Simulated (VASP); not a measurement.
# CsBr (Pm-3m) in VASP: a series of runs

Runs on CsBr. Level: PBE. Tasks: single point.

Program: VASP 6.6.1. These are calculated values, not measurements. Logs are shortened: lines on timing, memory, paths and dates and some standing lists are left out, and cuts for length are marked.

### 1 The structure

The structure is cubic, space group Pm-3m (No. 221). The conventional cell has a = 4.326 Å, b = 4.326 Å, c = 4.326 Å, α = 90.00°, β = 90.00°, γ = 90.00°. Cs (site symmetry m-3m) is surrounded by 8 Br at 3.75 Å. Around Br (site symmetry m-3m) lie 8 Cs at 3.75 Å.

The cell comes from a database or a generator and needn't be the stable form of this composition.

### 2 Single point, PBE

File INCAR:

```
PREC = Accurate ; ENCUT = 400
EDIFF = 1E-6 ; ISMEAR = 0
SIGMA = 0.2 ; LREAL = False
LASPH = True ; NELM = 100
ALGO = Normal ; ISIF = 2
LWAVE = False ; LCHARG = False
GGA = PE ; NBANDS = 15
ADDGRID = False
```

File KPOINTS:

```
regular mesh
0
Gamma
  4 4 4
```

File POSCAR:

```
CsBr
1.0
    4.3256222200      0.0000000000      0.0000000000
    0.0000000000      4.3256222200      0.0000000000
    0.0000000000      0.0000000000      4.3256222200
Cs Br
1 1
Direct
    0.0000000000      0.0000000000      0.0000000000
    0.5000000000      0.5000000000      0.5000000000
```

Potentials or basis: VASP PAW PBE potentials, release 64 (Cs_sv, Br).

Run with:

```
$ cat potpaw_PBE.64/Cs_sv/POTCAR potpaw_PBE.64/Br/POTCAR > POTCAR
$ mpirun -np 1 vasp_std > vasp.out
```

OUTCAR:

```text
PREC = Accurate
   ENCUT = 400
   EDIFF = 1E-6
   ISMEAR = 0
   LREAL = False
   LASPH = True
   NELM = 100
   ISIF = 2
   GGA = PE

 Found     10 irreducible k-points:

 Following reciprocal coordinates:
            Coordinates               Weight
  0.000000  0.000000  0.000000      1.000000
  0.250000  0.000000  0.000000      6.000000
  0.500000  0.000000  0.000000      3.000000
  0.250000  0.250000  0.000000     12.000000
  0.500000  0.250000  0.000000     12.000000
  0.500000  0.500000  0.000000      3.000000
   k-points           NKPTS =     10   k-points in BZ     NKDIM =     10   number of bands    NBANDS=     15
   number of dos      NEDOS =    301   number of ions     NIONS =      2
   total plane-waves  NPLWV =  21952
   dimension x,y,z NGX =    28 NGY =   28 NGZ =   28
   dimension x,y,z NGXF=    56 NGYF=   56 NGZF=   56
   ions per type =               1   1
   NGX,Y,Z   is equivalent  to a cutoff of  10.76, 10.76, 10.76 a.u.
   NGXF,Y,Z  is equivalent  to a cutoff of  21.52, 21.52, 21.52 a.u.
 SYSTEM =  unknown system
   PREC   = accura    normal or accurate (medium, high low for compatibility)
   ISTART =      0    job   : 0-new  1-cont  2-samecut
   ICHARG =      2    charge: 1-file 2-atom 10-const
   ISPIN  =      1    spin polarized calculation?
   LNONCOLLINEAR =      F non collinear calculations
   LSORBIT =      F    spin-orbit coupling
   LASPH  =      T    aspherical Exc in radial PAW
   ENCUT  =  400.0 eV  29.40 Ry    5.42 a.u.   7.05  7.05  7.05*2*pi/ulx,y,z
   NELM   =    100;   NELMIN=  2; NELMDL= -5     # of ELM steps
   EDIFF  = 0.1E-05   stopping-criterion for ELM
   LREAL  =      F    real-space projection
   EDIFFG = 0.1E-04   stopping-criterion for IOM
   NSW    =      0    number of steps for IOM
   IBRION =     -1    ionic relax: 0-MD 1-quasi-New 2-CG
   NFREE  =      0    steps in history (QN), initial steepest desc. (CG)
   ISIF   =      2    stress and relaxation
   ISYM   =      2    0-nonsym 1-usesym 2-fastsym
   POTIM  = 0.5000    time-step for ionic-motion
   TEBEG  =    0.0;   TEEND  =   0.0 temperature during run
   PSTRESS=    0.0 pullay stress
   NELECT =      16.0000    total number of electrons
   NUPDOWN=      -1.0000    fix difference up-down
   EMIN   =  10.00;   EMAX   =-10.00  energy-range for DOS
   EFERMI =   0.00;   METHOD = LEGACY
   ISMEAR =     0;   SIGMA  =   0.20  broadening in eV -4-tet -1-fermi 0-gaus
   EFERMI_NEDOS =   21; number of points for ismear=-14 and -15
   IALGO  =     38    algorithm
   IMIX   =      4    mixing-type and parameters
     AMIX     =   0.40;   BMIX     =  1.00
     AMIX_MAG =   1.60;   BMIX_MAG =  1.00
  volume/ion in A,a.u.               =      40.47       273.09
  Fermi-wavevector in a.u.,A,eV,Ry     =   0.953673  1.802181 12.374397  0.909493
  Thomas-Fermi vector in A             =   2.082350
   LORBIT       =      0    0 simple, 1 ext, 2 COOP (PROOUT), +10 PAW based schemes
   GGA     = PE    functional components
   LHFCALC =     F    Hartree Fock is set to
   AEXX    =    0.0000 exact exchange contribution
   IVDW    =     0    specifies the selected vdW correction
   LEPSILON=     F    determine dielectric tensor
   LRPA    =     F    only Hartree local field effects (RPA)
 non-spin polarized calculation
 Gauss-broadening in eV      SIGMA  =   0.20
  energy-cutoff  :      400.00
  volume of cell :       80.94
 maximum number of plane-waves:      1492
   NGX = 15   NGY = 15   NGZ = 15

 number of electron      16.0000003 magnetization

 Free energy of the ion-electron system (eV)
  ---------------------------------------------------
  ext. energy  EPLUGINS =         0.00000000
  ---------------------------------------------------
  free energy    TOTEN  =        -6.01518311 eV

  energy without entropy =       -6.01518311  energy(sigma->0) =       -6.01518311

 E-fermi :   0.5195     XC(G=0):  -7.9521

 val. band max:       -0.4277831990   @ k =   0.5000   0.5000   0.0000
 cond. band min:       3.9792283345   @ k =   0.0000   0.0000   0.0000
 fundamental gap:      4.4070115335
 Fermi energy:         0.5194932375

 k-point     1 :       0.0000    0.0000    0.0000
  band No.  band energies     occupation
      1     -20.2498      2.00000
      2     -12.7658      2.00000
      3      -6.8553      2.00000
      4      -6.8553      2.00000
      5      -6.8553      2.00000
      6      -0.4375      2.00000
      7      -0.4375      2.00000
      8      -0.4375      2.00000
      9       3.9792      0.00000
     10       4.5077      0.00000
     11       4.5077      0.00000
     12       8.6019      0.00000
     13       8.6019      0.00000
     14       8.6019      0.00000
     15      11.5542      0.00000

 k-point     2 :       0.2500    0.0000    0.0000
  band No.  band energies     occupation
      1     -20.2261      2.00000
      2     -12.7707      2.00000
      3      -7.0481      2.00000
      4      -6.8081      2.00000
      5      -6.8081      2.00000
      6      -1.1566      2.00000
      7      -0.5303      2.00000
      8      -0.5303      2.00000
      9       4.8845      0.00000
     10       5.2481      0.00000
     11       5.7134      0.00000
     12       8.3676      0.00000
     13       8.3676      0.00000
     14       8.8922      0.00000
     15       9.3726      0.00000

 k-point     3 :       0.5000    0.0000    0.0000
  band No.  band energies     occupation
      1     -20.2022      2.00000
      2     -12.7775      2.00000
      3      -7.2188      2.00000
      4      -6.7595      2.00000
      5      -6.7595      2.00000
      6      -1.7025      2.00000
      7      -0.6273      2.00000
      8      -0.6273      2.00000
      9       5.4848      0.00000
     10       6.7403      0.00000
     11       7.1813      0.00000
     12       7.8965      0.00000
     13       8.3473      0.00000
     14       8.3473      0.00000
     15       9.2883      0.00000

 k-point     4 :       0.2500    0.2500    0.0000
  band No.  band energies     occupation
      1     -20.2041      2.00000
      2     -12.7471      2.00000
      3      -7.1383      2.00000
      4      -7.0029      2.00000
      5      -6.7694      2.00000
      6      -1.1807      2.00000
      7      -0.7713      2.00000
      8      -0.5286      2.00000
      9       5.2919      0.00000
     10       5.6338      0.00000
     11       6.4968      0.00000
     12       7.4965      0.00000
     13       8.0753      0.00000
     14       8.6032      0.00000
     15       9.8320      0.00000

 k-point     5 :       0.5000    0.2500    0.0000
  band No.  band energies     occupation
      1     -20.1817      2.00000
      2     -12.7243      2.00000
      3      -7.3061      2.00000
      4      -7.0993      2.00000
      5      -6.7297      2.00000
      6      -1.3416      2.00000
      7      -0.8371      2.00000
      8      -0.5309      2.00000
      9       5.3844      0.00000
     10       5.8190      0.00000
     11       7.3918      0.00000
     12       7.4372      0.00000
     13       7.5571      0.00000
     14       9.0009      0.00000
     15      10.1683      0.00000

 k-point     6 :       0.5000    0.5000    0.0000
  band No.  band energies     occupation
      1     -20.1610      2.00000
      2     -12.6691      2.00000
      3      -7.3987      2.00000
      4      -7.3987      2.00000
      5      -6.6995      2.00000
      6      -1.0000      2.00000
      7      -1.0000      2.00000
      8      -0.4278      2.00000
      9       4.8152      0.00000
     10       5.0490      0.00000
     11       6.7708      0.00000
     12       6.7708      0.00000
     13      10.4956      0.00000
     14      10.4956      0.00000
     15      10.5455      0.00000

 [... further k-points ...]

------------------------ aborting loop because EDIFF is reached ----------------------------------------

  FORCE on cell =-STRESS in cart. coord.  units (eV):
  Direction    XX          YY          ZZ          XY          YZ          ZX
  --------------------------------------------------------------------------------------
  -------------------------------------------------------------------------------------
  Total        0.3193811      0.3193811      0.3193811     -0.0000000     -0.0000000     -0.0000000
  in kB        6.3222850      6.3222850      6.3222850     -0.0000000     -0.0000000     -0.0000000
  external PRESSURE =       6.3222850 kB  Pullay stress =       0.0000000 kB

 VOLUME and BASIS-vectors are now :
 -----------------------------------------------------------------------------
  energy-cutoff  :      400.00
  volume of cell :       80.94
      direct lattice vectors                 reciprocal lattice vectors
     4.325622220  0.000000000  0.000000000     0.231180614  0.000000000  0.000000000
     0.000000000  4.325622220  0.000000000     0.000000000  0.231180614  0.000000000
     0.000000000  0.000000000  4.325622220     0.000000000  0.000000000  0.231180614

 POSITION                                       TOTAL-FORCE (eV/Angst)
 -----------------------------------------------------------------------------------
      0.00000      0.00000      0.00000         0.000000      0.000000      0.000000
      2.16281      2.16281      2.16281         0.000000      0.000000      0.000000
 -----------------------------------------------------------------------------------
    total drift:                                0.000000      0.000000      0.000000

  FREE ENERGIE OF THE ION-ELECTRON SYSTEM (eV)
  ---------------------------------------------------
  free  energy   TOTEN  =        -6.0151831097 eV

  energy  without entropy=       -6.0151831097  energy(sigma->0) =       -6.01518311
```

Wall time 9.7 s (1 thread of AMD EPYC 7R43 (Zen 3), shared host); peak memory 0.11 GiB.

The run converged, but some of its settings lie outside the range that counts as converged, so its numbers aren't taken as properties of the crystal.

Results:

```yaml
Free_energy: -6.0152 eV
Pressure: 0.6 GPa
Band_gap_on_the_k_mesh: 4.41 eV, indirect (least direct gap 4.42 eV)
```

Caveat: spin-orbit coupling is left out, which moves the levels of the heavy elements.

### 3 Single point, PBE

Edit INCAR of step 2 so:

```diff
@@ -2,3 +2,3 @@
 EDIFF = 1E-6 ; ISMEAR = 0
-SIGMA = 0.2 ; LREAL = False
+SIGMA = 0.1 ; LREAL = False
 LASPH = True ; NELM = 100
```

KPOINTS is that of step 2.

POSCAR is that of step 2.

Potentials or basis: VASP PAW PBE potentials, release 64 (Cs_sv, Br).

Run with:

```
$ cat potpaw_PBE.64/Cs_sv/POTCAR potpaw_PBE.64/Br/POTCAR > POTCAR
$ mpirun -np 1 vasp_std > vasp.out
```

Run time: 9.4 s. Hardware: 1 thread of AMD EPYC 7R43 (Zen 3), shared host; peak memory 0.12 GiB.

The run converged, but some of its settings lie outside the range that counts as converged, so its numbers aren't taken as properties of the crystal.

What came out:

| Property | Result |
| --- | --- |
| Free energy | -6.0152 eV |
| Pressure | 0.6 GPa |
| Band gap on the k mesh | 4.41 eV, indirect (least direct gap 4.42 eV) |

Caveat: spin-orbit coupling is left out, which moves the levels of the heavy elements.

### 4 For comparison

An earlier run on the cell as given: functional PBE; potentials or basis VASP PAW PBE potentials, release 64 (Cs_sv, Br); cutoff 520 eV; k mesh 6 × 6 × 6; occupations fermi-dirac, width 0.05 eV; no spin polarisation.

* Pressure: 0.6 GPa
* Band gap on the k mesh: 4.41 eV, indirect (least direct gap 4.42 eV)
